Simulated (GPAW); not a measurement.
TaCo3 in GPAW: the effect of strain biaxial xy

TaCo3:

```xyz
4
Lattice="3.7067 0.0000 0.0000 0.0000 3.7067 0.0000 0.0000 0.0000 3.6700" Properties=species:S:1:pos:R:3 pbc="T T T"
Ta    0.0000    0.0000    0.0000
Co    1.8534    1.8534    0.0000
Co    1.8534    0.0000    1.8350
Co    0.0000    1.8534    1.8350
```

Alike in all runs:

```yaml
Program: GPAW 26.7.0
Task: single point
Functional: PBEsol
Potentials_or_basis: PAW data sets generated in the run's folder for this functional
Cutoff: 600 eV
Basis: pw
k_mesh: 7 × 7 × 7
Occupations: fermi-dirac, width 0.05 eV
Spin: collinear spin, ferromagnetic start
Starting_moments: "[0.0, 2.0, 2.0, 2.0] μB"
Maxiter: 150
```

| strain biaxial xy | pressure (GPa) | moment (μB) |
| --- | --- | --- |
| 0.01 | ? | ? |
| 0.02 | -20.6 | 1.71 |
| 0.04 | -26.3 | 1.79 |

Problem. What does the run with strain biaxial xy 0.01 give?

Solution. Pressure -17.3 GPa; moment 1.63 μB.

Caveats: the density grid can change from cell to cell, which puts small steps into energies and stress.

Run times: 3 timed runs behind this (PBEsol single point; inputs of 4 atoms) took 2.4 to 2.7 min of wall time each, on one thread of Arm Neoverse V2. The hosts were shared with other jobs.
